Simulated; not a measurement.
**Structure relaxation of YCoC**

All numbers below come from an electronic-structure code, DFT PBE, scalar-relativistic, plane waves, PAW. Cutoff 420 eV, Γ-centred k mesh, Gaussian smearing, collinear spin, first started from parallel moments.

A relaxed cell is given with its space group left out.

```yaml
crystal:
  lattice:
    - [3.62116, 0.00000, 0.00000]
    - [0.00000, 3.62116, 0.00000]
    - [0.00000, 0.00000, 6.92421]
  atoms:
    - { symbol: Y, position: [0.00000, 0.00000, 0.75000] }
    - { symbol: Y, position: [0.00000, 0.00000, 0.25000] }
    - { symbol: Co, position: [0.50000, 0.50000, 0.00000] }
    - { symbol: Co, position: [0.50000, 0.50000, 0.50000] }
    - { symbol: C, position: [0.50000, 0.00000, 0.50000] }
    - { symbol: C, position: [0.00000, 0.50000, 0.00000] }
```

Energies over the elements count from the elements' standard structures at the same level, with no empirical corrections.

What space group does it have?

P4_2/mmc (No. 131). Conventional cell: a = 3.621 Å, c = 6.924 Å. Y has 4 C at 2.50 Å; Co has 2 C at 1.81 Å; C is coordinated by 2 Co at 1.81 Å.

What is its formation energy per atom?

-0.33 eV/atom.

Is it a metal?

Yes, bands cross the Fermi level on the 10×10×6 mesh.

What net moment does it keep?

0.15 μB per atom, with site moments up to 0.45 μB.

The final run used a 10×10×6 mesh on its 6-atom cell and 0.10 eV smearing. For metals, differences of a few meV/atom aren't resolved.

Cost: 2 runs of about 3.4 core-minutes in all, on Arm Neoverse V2 (shared hosts).